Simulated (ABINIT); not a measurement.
# TaF3 (Pm-3m) in ABINIT: single point with LDA

Aim: the single point of TaF3 with LDA.

Everything below comes from runs of ABINIT 10.8.3 (patched build). Logs are shortened: lines on timing, memory, paths and dates and some standing lists are left out, and cuts for length are marked. The log counts tension as positive stress, the text compression.

### 1 Starting point

Symmetry: Pm-3m, No. 221, cubic system. Conventional cell: a = 3.901 Å, b = 3.901 Å, c = 3.901 Å, α = 90.00°, β = 90.00°, γ = 90.00°. Ta (site symmetry m-3m) has 6 F at 1.95 Å as nearest neighbours. F (site symmetry 4/mmm) has 2 Ta at 1.95 Å as nearest neighbours.

### 2 Single point, LDA

Contents of run.abi:

```
pp_dirpath "./"
pseudos "Ta.upf, F.upf"

acell 3*1.0
rprim
     7.3721995574     0.0000000000     0.0000000000
     0.0000000000     7.3721995574     0.0000000000
     0.0000000000     0.0000000000     7.3721995574
ntypat 2
znucl 73 9
natom 4
typat 1 2 2 2
xcart
     0.0000000000     0.0000000000     0.0000000000
     0.0000000000     0.0000000000     1.9506000000
     0.0000000000     1.9506000000     0.0000000000
     1.9506000000     0.0000000000     0.0000000000 Angstrom

ecut 35.0

kptopt 1
ngkpt 5 5 5
nshiftk 1
shiftk 0.0 0.0 0.0

ixc 7

nband 21
occopt 3
tsmear 0.00183747

nstep 100
tolvrs 1.0e-10

iomode 3
prtwf 0
prtden 0
prteig 0
prtebands 0
enunit 1
prtvol 2
```

Potentials or basis: PseudoDojo NC SR LDA v0.4.1 standard.

Launch:

```bash
$ abinit run.abi > log 2>&1
```

run.abo:

```text
.Version 10.8.3 of ABINIT
 Symmetries : space group Pm -3 m (#221); Bravais cP (primitive cubic)
================================================================================
 Values of the parameters that define the memory need of the present run
     intxc =       0    ionmov =       0      iscf =       7    lmnmax =       8
     lnmax =       8     mgfft =      40  mpssoang =       4    mqgrid =    3001
     natom =       4  nloc_mem =       1    nspden =       1   nspinor =       1
    nsppol =       1      nsym =      48    n1xccc =    2501    ntypat =       2
    occopt =       3   xclevel =       1
       mpw =        3984          nfft =       64000          nkpt =          10
================================================================================
================================================================================

--------------------------------------------------------------------------------
------------- Echo of variables that govern the present computation ------------
--------------------------------------------------------------------------------
 -outvars: echo values of preprocessed input variables --------
            acell      1.0000000000E+00  1.0000000000E+00  1.0000000000E+00 Bohr
              amu      1.80947900E+02  1.89984032E+01
             ecut      3.50000000E+01 Hartree
           enunit           1
              ixc           7
         kptrlatt        5    0    0      0    5    0      0    0    5
          kptrlen      3.68609978E+01
            natom           4
            nband          21
            ngfft          40      40      40
             nkpt          10
            nstep         100
             nsym          48
           ntypat           2
           occopt           3
           prtden           0
        prtebands           0
           prteig           0
           prtvol           2
            prtwf           0
            rprim      7.3721995574E+00  0.0000000000E+00  0.0000000000E+00
                       0.0000000000E+00  7.3721995574E+00  0.0000000000E+00
                       0.0000000000E+00  0.0000000000E+00  7.3721995574E+00
          spgroup         221
           tolvrs      1.00000000E-10
           tsmear      1.83747000E-03 Hartree
            typat      1  2  2  2
           xangst      0.0000000000E+00  0.0000000000E+00  0.0000000000E+00
                       0.0000000000E+00  0.0000000000E+00  1.9505999987E+00
                       0.0000000000E+00  1.9505999987E+00  0.0000000000E+00
                       1.9505999987E+00  0.0000000000E+00  0.0000000000E+00
            xcart      0.0000000000E+00  0.0000000000E+00  0.0000000000E+00
                       0.0000000000E+00  0.0000000000E+00  3.6860997787E+00
                       0.0000000000E+00  3.6860997787E+00  0.0000000000E+00
                       3.6860997787E+00  0.0000000000E+00  0.0000000000E+00
             xred      0.0000000000E+00  0.0000000000E+00  0.0000000000E+00
                       0.0000000000E+00  0.0000000000E+00  5.0000000000E-01
                       0.0000000000E+00  5.0000000000E-01  0.0000000000E+00
                       5.0000000000E-01  0.0000000000E+00  0.0000000000E+00
            znucl       73.00000    9.00000

================================================================================

 chkinp: Checking input parameters for consistency.

================================================================================
== DATASET  1 ==================================================================

--- !DatasetInfo
iteration_state: {dtset: 1, }
dimensions: {natom: 4, nkpt: 10, mband: 21, nsppol: 1, nspinor: 1, nspden: 1, mpw: 3984, }
cutoff_energies: {ecut:  35.0, pawecutdg:  -1.0, }
electrons: {nelect:   3.40000000E+01, charge:   0.00000000E+00, occopt:   3.00000000E+00, tsmear:   1.83747000E-03, }
meta: {optdriver: 0, ionmov: 0, optcell: 0, iscf: 7, paral_kgb: 0, }
...

 Exchange-correlation functional for the present dataset will be:
  LDA: Perdew-Wang 92 LSD fit to Ceperley-Alder data - ixc=7
  J.P.Perdew and Y.Wang, PRB 45, 13244 (1992)

 Real(R)+Recip(G) space primitive vectors, cartesian coordinates (Bohr,Bohr^-1):
 R(1)=  7.3721996  0.0000000  0.0000000  G(1)=  0.1356447  0.0000000  0.0000000
 R(2)=  0.0000000  7.3721996  0.0000000  G(2)=  0.0000000  0.1356447  0.0000000
 R(3)=  0.0000000  0.0000000  7.3721996  G(3)=  0.0000000  0.0000000  0.1356447
 Unit cell volume ucvol=  4.0067408E+02 bohr^3
 Angles (23,13,12)=  9.00000000E+01  9.00000000E+01  9.00000000E+01 degrees
[... 131 lines left out ...]
       0.000000000000      0.000000000000      0.500000000000
       0.000000000000      0.500000000000      0.000000000000
       0.500000000000      0.000000000000      0.000000000000
 rms dE/dt=  0.0000E+00; max dE/dt=  0.0000E+00; dE/dt below (all hartree)
    1       0.000000000000      0.000000000000      0.000000000000
    2       0.000000000000      0.000000000000      0.000000000000
    3       0.000000000000      0.000000000000      0.000000000000
    4       0.000000000000      0.000000000000      0.000000000000

 cartesian coordinates (angstrom) at end:
    1      0.00000000000000     0.00000000000000     0.00000000000000
    2      0.00000000000000     0.00000000000000     1.95059999867932
    3      0.00000000000000     1.95059999867932     0.00000000000000
    4      1.95059999867932     0.00000000000000     0.00000000000000

 cartesian forces (hartree/bohr) at end:
    1     -0.00000000000000    -0.00000000000000    -0.00000000000000
    2     -0.00000000000000    -0.00000000000000    -0.00000000000000
    3     -0.00000000000000    -0.00000000000000    -0.00000000000000
    4     -0.00000000000000    -0.00000000000000    -0.00000000000000
 frms,max,avg= 0.0000000E+00 0.0000000E+00   0.000E+00  0.000E+00  0.000E+00 h/b

 cartesian forces (eV/Angstrom) at end:
    1     -0.00000000000000    -0.00000000000000    -0.00000000000000
    2     -0.00000000000000    -0.00000000000000    -0.00000000000000
    3     -0.00000000000000    -0.00000000000000    -0.00000000000000
    4     -0.00000000000000    -0.00000000000000    -0.00000000000000
 frms,max,avg= 0.0000000E+00 0.0000000E+00   0.000E+00  0.000E+00  0.000E+00 e/A
 length scales=  1.000000000000  1.000000000000  1.000000000000 bohr
              =  0.529177210544  0.529177210544  0.529177210544 angstroms
 Fermi (or HOMO) energy (eV) =   7.10616   Average Vxc (eV)=  -9.89210
 Eigenvalues (   eV  ) for nkpt=  10  k points:
 kpt#   1, nband= 21, wtk=  0.00800, kpt=  0.0000  0.0000  0.0000 (reduced coord)
 -62.97403  -29.79092  -29.79092  -29.79092  -21.38112  -21.05054  -21.05054   -2.95056
  -2.95056   -2.95056   -1.98707   -1.98707   -1.98707   -1.98310   -1.98310   -1.98310
   5.93957    5.93957    5.93957    6.53413    9.79366
 kpt#   2, nband= 21, wtk=  0.04800, kpt=  0.2000  0.0000  0.0000 (reduced coord)
 -62.97349  -29.91945  -29.78882  -29.78882  -21.29758  -21.04804  -20.71663   -3.75589
  -2.93280   -2.93280   -2.40203   -2.23050   -2.23050   -2.03739   -1.98093   -1.98093
   5.97016    6.49774    6.49774    7.10890    9.83962
 kpt#   3, nband= 21, wtk=  0.04800, kpt=  0.4000  0.0000  0.0000 (reduced coord)
 -62.97262  -30.11288  -29.78542  -29.78542  -21.26468  -21.04398  -20.03906   -5.25435
  -2.85921   -2.85921   -2.65495   -2.62990   -2.62990   -2.11724   -1.97558   -1.97558
   6.02052    7.41085    7.41085    8.48692    9.93048
 kpt#   4, nband= 21, wtk=  0.09600, kpt=  0.2000  0.2000  0.0000 (reduced coord)
 -62.97296  -29.91802  -29.91645  -29.78673  -21.19814  -20.77548  -20.66896   -3.74671
  -3.74272   -2.96722   -2.91617   -2.28546   -2.25931   -2.19628   -2.16252   -1.82837
   6.50744    6.55008    6.98795    7.65724   10.29506
 kpt#   5, nband= 21, wtk=  0.19200, kpt=  0.4000  0.2000  0.0000 (reduced coord)
[... 8 lines left out ...]
 -62.97242  -29.91658  -29.91426  -29.91426  -20.89024  -20.66650  -20.66650   -3.73673
  -3.73673   -3.72837   -3.03073   -2.89083   -2.89083   -1.92665   -1.92665   -1.76386
   6.96578    7.05033    7.05033    8.18490   11.35993
 kpt#   8, nband= 21, wtk=  0.19200, kpt=  0.4000  0.2000  0.2000 (reduced coord)
 -62.97155  -30.10816  -29.91222  -29.91070  -20.81319  -20.66250  -20.03384   -5.24292
  -3.70359   -3.69677   -3.51668   -3.36954   -2.91585   -1.87572   -1.86205   -1.67257
   7.07654    7.83241    7.90055    9.43201   11.29174
 kpt#   9, nband= 21, wtk=  0.19200, kpt=  0.4000  0.4000  0.2000 (reduced coord)
 -62.97069  -30.10461  -30.10408  -29.90790  -20.73497  -20.04128  -20.02025   -5.24217
  -5.22457   -4.01726   -3.66752   -3.41478   -3.41286   -1.77253   -1.76512   -1.40139
   7.92224    7.94989    8.54922   10.53116   11.81382
 kpt#  10, nband= 21, wtk=  0.06400, kpt=  0.4000  0.4000  0.4000 (reduced coord)
 -62.96982  -30.10107  -30.10029  -30.10029  -20.05145  -20.01632  -20.01632   -5.23594
  -5.23594   -5.20061   -4.00507   -3.96644   -3.96644   -1.41545   -1.41545   -1.38213
   8.63731    8.71591    8.71591   10.78331   12.94421
 Total charge density [el/Bohr^3]
)     Maximum=    1.4574E+00  at reduced coord.    0.5250    0.9500    0.9750
)Next maximum=    1.4574E+00  at reduced coord.    0.4750    0.9500    0.9750
)     Minimum=    4.3042E-04  at reduced coord.    0.5000    0.5000    0.5000
)Next minimum=    4.3332E-04  at reduced coord.    0.5000    0.5000    0.4750
   Integrated=    3.4000E+01

--- !EnergyTerms
iteration_state     : {dtset: 1, }
comment             : Components of total free energy in Hartree
kinetic             :  6.61931278563184E+01
hartree             :  4.65757571821948E+01
xc                  : -3.09940211038564E+01
Ewald energy        : -7.59764005006213E+01
psp_core            :  3.09645480179382E+00
local_psp           : -1.44135516501248E+02
non_local_psp       : -3.74582668517644E+00
internal            : -1.38986424950595E+02
'-kT*entropy'       : -1.01349308815914E-03
total_energy        : -1.38987438443683E+02
total_energy_eV     : -3.78204087083056E+03
band_energy         : -1.72845914555570E+01
...

 Cartesian components of stress tensor (hartree/bohr^3)
  sigma(1 1)= -3.79830627E-04  sigma(3 2)=  0.00000000E+00
  sigma(2 2)= -3.79830627E-04  sigma(3 1)=  0.00000000E+00
  sigma(3 3)= -3.79830627E-04  sigma(2 1)=  0.00000000E+00

-Cartesian components of stress tensor (GPa)         [Pressure=  1.1175E+01 GPa]
- sigma(1 1)= -1.11750029E+01  sigma(3 2)=  0.00000000E+00
- sigma(2 2)= -1.11750029E+01  sigma(3 1)=  0.00000000E+00
- sigma(3 3)= -1.11750029E+01  sigma(2 1)=  0.00000000E+00

== END DATASET(S) ==============================================================
================================================================================

 -outvars: echo values of variables after computation  --------
            acell      1.0000000000E+00  1.0000000000E+00  1.0000000000E+00 Bohr
           etotal     -1.3898743844E+02
            fcart     -0.0000000000E+00 -0.0000000000E+00 -0.0000000000E+00
                      -0.0000000000E+00 -0.0000000000E+00 -0.0000000000E+00
                      -0.0000000000E+00 -0.0000000000E+00 -0.0000000000E+00
                      -0.0000000000E+00 -0.0000000000E+00 -0.0000000000E+00
            rprim      7.3721995574E+00  0.0000000000E+00  0.0000000000E+00
                       0.0000000000E+00  7.3721995574E+00  0.0000000000E+00
                       0.0000000000E+00  0.0000000000E+00  7.3721995574E+00
           strten     -3.7983062688E-04 -3.7983062688E-04 -3.7983062688E-04
                       0.0000000000E+00  0.0000000000E+00  0.0000000000E+00
           xangst      0.0000000000E+00  0.0000000000E+00  0.0000000000E+00
                       0.0000000000E+00  0.0000000000E+00  1.9505999987E+00
                       0.0000000000E+00  1.9505999987E+00  0.0000000000E+00
                       1.9505999987E+00  0.0000000000E+00  0.0000000000E+00
             xred      0.0000000000E+00  0.0000000000E+00  0.0000000000E+00
                       0.0000000000E+00  0.0000000000E+00  5.0000000000E-01
                       0.0000000000E+00  5.0000000000E-01  0.0000000000E+00
                       5.0000000000E-01  0.0000000000E+00  0.0000000000E+00
 Calculation completed.
```

Run time: 35 s. Hardware: 1 thread of Arm Neoverse V1, shared host; peak memory 0.07 GiB.

What came out:

```yaml
Free_energy: -3782.0409 eV
Band_gap_on_the_k_mesh: none (metal or under the smearing width)
Valence_electrons_inside_the_program's_atomic_spheres: Ta 9.41; F 7.22
```

Levels at points of the mesh, in eV from the Fermi level:
```tsv
k point	band 14	band 15	band 16	band 17	band 18	band 19	band 20	band 21
(0.00, 0.00, 0.00)	-9.09	-9.09	-9.09	-1.17	-1.17	-1.17	-0.57	2.69
```

Caveat: the cutoff is too short for stress, so the log's stress isn't used. Spin-orbit coupling is left out, which matters for the levels of Ta.
